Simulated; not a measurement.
# MoSe2: relaxation

Aim: for MoSe2, relax the crystal.

The COD entry's cell or inner coordinates are ideal or old and differ from later refinements, so a difference from it is no clean test against experiment.

Computed with an electronic-structure code (DFT PBE+D3(BJ), scalar-relativistic, plane waves, PAW, unless a step's input says otherwise).

### Step 1. Starting point

It takes space group P6_3/mmc (No. 194, hexagonal). Conventional cell: a = 3.288 Å, b = 3.288 Å, c = 12.900 Å, α = 90.00°, β = 90.00°, γ = 120.00°. Mo (site symmetry -6m2) has 6 Se at 2.49 Å as nearest neighbours. Around Se (site symmetry 3m) lie 3 Mo at 2.49 Å.

As a file:

```xyz
6
Lattice="3.2880 0.0000 0.0000 -1.6440 2.8475 0.0000 0.0000 0.0000 12.9000" Properties=species:S:1:pos:R:3 pbc="T T T"
Mo    0.0000    1.8983    3.2250
Mo    1.6440    0.9492    9.6750
Se    0.0000    1.8983    8.0625
Se    1.6440    0.9492    1.6125
Se    0.0000    1.8983   11.2875
Se    1.6440    0.9492    4.8375
```

The structure comes from the Crystallography Open Database.

(A quick probe on a coarse mesh, which set the mesh and smearing, is not shown.)

### Step 3. A loose first relaxation

input.yaml reads:

```yaml
crystal:
  lattice:
    - [3.288, 0.0, 0.0]
    - [-1.644, 2.8474915276, 0.0]
    - [0.0, 0.0, 12.9]
  atoms:
    - { symbol: Mo, position: [0.3333333333, 0.6666666667, 0.25] }
    - { symbol: Mo, position: [0.6666666667, 0.3333333333, 0.75] }
    - { symbol: Se, position: [0.3333333333, 0.6666666667, 0.625] }
    - { symbol: Se, position: [0.6666666667, 0.3333333333, 0.125] }
    - { symbol: Se, position: [0.3333333333, 0.6666666667, 0.875] }
    - { symbol: Se, position: [0.6666666667, 0.3333333333, 0.375] }
basis:
  ecutwfc: 420
kpoints:
  mp_grid: { grid: [6, 6, 2] }
hamiltonian:
  xc: pbe
  dispersion: d3bj
scf:
  occupations: { method: gaussian, width: 0.1 }
output:
  forces: true
  stress: true
  eigenvalues: true
relax:
  adjacent_minimum: "off"
  f_tol: 0.05
  max_steps: 70
  cell: { stress_tol: 0.5 }
```

On the command line:

```sh
dft run input.yaml --threads 2 --pin off --max-ram 5120MiB --backend cpu --events-out ev --progress --plain --runs-dir out
```

Further runs follow: relaxing cell and atoms.

Q: Predict the outcome of this session. Wanted: relaxed cell; volume.

**Answer**, as computed:

| quantity | value |
| --- | --- |
| relaxed cell | a = 3.278 Å, b = 3.278 Å, c = 12.711 Å, α = 90.00°, β = 90.00°, γ = 120.00° |
| space group (0.01 Å) | P6_3/mmc (No. 194) |
| volume | 19.71 Å³/atom |

The relaxed volume is 2.1 % smaller than at the start. The start is a reported cell, which holds thermal expansion that this zero-temperature run lacks. Measured lattice constant a of MoSe2: 3.288 Å (a printed reference work, data compilation). This calculation gives 3.278 Å (-0.3 %). A measured lattice constant c of MoSe2 is 12.93 Å (quoted in “Pressure coefficients for direct optical transitions in MoS2, MoSe2, WS2, and WSe2 crystals and semiconductor to metal transitions”, 2016, pmc:4877596); the calculated 12.711 Å misses it by -1.7 %. That is the cell relaxed with PBE+D3(BJ), without thermal expansion or zero-point motion. The compound has a measured gap of 1.08 eV (300 K; quoted in “Molecular beam epitaxial growth of MoSe2 on graphite, CaF2 and graphene”, 2014, arxiv:1412.5728); with open d or f shells and no spin polarisation, the metallic result here does not describe the real solid.

The gaps are Kohn-Sham values of a semilocal functional, not quasiparticle or optical gaps. Such gaps usually fall short of the measured ones.

**Sources of the measured values.**

For the layered 2H phase, a pair-distribution-function refinement of powder at room temperature gives $a = 3.2875$ Å and $c = 12.9255$ Å [6]. Rietveld refinement of commercial platelets gives $a = 3.285 \pm 0.003$ Å, $c = 12.921 \pm 0.003$ Å and a cell volume of $120.8 \pm 0.2$ Å$^3$ [4], in agreement to within about 0.1 %. An earlier experimental $c$ of 12.93 Å is quoted in [5]. Layer spacings read from electron micrographs are coarser: about 0.64 nm in powder [10], 0.65 nm in a nine-layer film on graphite [11] and 6.7 Å in a few-layer film [8], against roughly 6.5 Å from half of $c$. The indirect gap of a bulk crystal at room temperature is $1.137 \pm 0.001$ eV from photoluminescence and $1.16 \pm 0.02$ eV from a Tauc analysis of absorbance, a difference that the source ascribes to a Stokes shift [1]; it is, however, no larger than about one Tauc uncertainty. The direct A transition at K lies at 1.56 eV at 295 K in photoreflectance [3]. Exciton binding and electron–phonon coupling both place this transition below the static single-particle gap at K. Under hydrostatic pressure the A and B transitions rise by $2.3 \pm 0.1$ and $4.0 \pm 0.1$ meV/kbar [5]. Soft-X-ray photoemission at 14 K, with a resolution of roughly 0.1 eV, shows the top valence bands split by 190 meV at H, which the source takes as the spin–orbit splitting, and by 230 meV at K, where interlayer interaction also contributes [7].

Raman shifts of platelets, fitted linearly up to 7 GPa, increase by $1.68 \pm 0.08$ ($E_{1g}$), $1.3 \pm 0.2$ ($E_{2g}^1$) and $2.9 \pm 0.1$ cm$^{-1}$/GPa ($A_{1g}$) [4]. Metallization pressures spread widely. Infrared transmittance of a crystal in KBr gives an extrapolated indirect gap of 0.4 eV at 20.2 GPa and closure near 40 GPa, without a structural transition [2]; resistivity from the same study, in cubic BN, is quoted as showing metallization complete near 40 GPa [10]. Powder becomes metallic at about 26.1 GPa without a pressure medium and 29.4 GPa in helium [10], while an earlier Raman study in NaCl is quoted at about 18 GPa [10]. The criteria differ (gap extrapolation, transport, changes in Raman spectra), as do the stress conditions, and both may contribute to the spread. In core-level photoemission, a powder electrode has Mo $3d_{5/2}$ at 229.1 eV, Mo $3d_{3/2}$ at 232.2 eV and Se $3d_{5/2}$ at 54.6 eV [9]. The resulting Mo–Se $3d_{5/2}$ separation of 174.5 eV, which is free of the energy reference, matches the 174.4 eV of a slightly Se-poor film on sapphire [8]. Muon spin rotation on samples with dilute intrinsic defects finds a local field saturating near 310 mT at low temperature, interpreted as long-range static magnetic order [6]; this is unusual for a compound generally known as non-magnetic, and is no test of a calculation on the defect-free crystal.

Sources

[1] "Raman Scattering with infrared excitation resonant with MoSe$_2$ indirect band gap" (2022, arXiv:2208.02505)
[2] "Pressure induced metallization with absence of structural transition in layered molybdenum diselenide" (2015, doi:10.1038/ncomms8312)
[3] "Photoacoustic and modulated reflectance studies of indirect and direct band gap in van der Waals crystals" (2017, doi:10.1038/s41598-017-15763-1)
[4] "Mn-Intercalated MoSe$_2$ under pressure: electronic structure and vibrational characterization of a dilute magnetic semiconductor" (2019, arXiv:1906.09923)
[5] "Pressure coefficients for direct optical transitions in MoS2, MoSe2, WS2, and WSe2 crystals and semiconductor to metal transitions" (2016, doi:10.1038/srep26663)
[6] "Magnetism in Semiconducting Molybdenum Dichalcogenides" (2017, arXiv:1711.05392)
[7] "k-dependent proximity-induced modulation of spin-orbit interaction in MoSe2 interfaced with amorphous Pb" (2023, arXiv:2310.11317)
[8] "Structural and Electrical Properties of MoTe$_2$ and MoSe$_2$ Grown by Molecular Beam Epitaxy" (2016, arXiv:1603.02656)
[9] "Molybdenum dichalcogenide cathodes for aluminium-ion batteries" (2019, arXiv:1912.10607)
[10] "Pressure-induced metallization in MoSe2 under different pressure conditions" (2019, doi:10.1039/c8ra09441a)
[11] "Molecular beam epitaxial growth of MoSe2 on graphite, CaF2 and graphene" (2014, arXiv:1412.5728)

A printed reference work, data compilation reports, for a bulk crystal of MoSe2: lattice constant a 3.288 Å.

“Pressure coefficients for direct optical transitions in MoS2, MoSe2, WS2, and WSe2 crystals and semiconductor to metal transitions”, 2016, pmc:4877596 quotes, for a bulk crystal of MoSe2: lattice constant c 12.93 Å.

“Molecular beam epitaxial growth of MoSe2 on graphite, CaF2 and graphene”, 2014, arxiv:1412.5728 quotes, for a bulk crystal of MoSe2 at 300 K: band gap 1.08 eV.

Wall-clock times with 6 atoms in the input: PBE+D3(BJ) single point, 7.9 s; PBE+D3(BJ) cell relaxation (2 runs), 12 s each. They ran on 2 threads of Arm Neoverse V2. The times give a sense of scale, and aren't a controlled comparison. The hosts were shared with other jobs. The program was a development build.
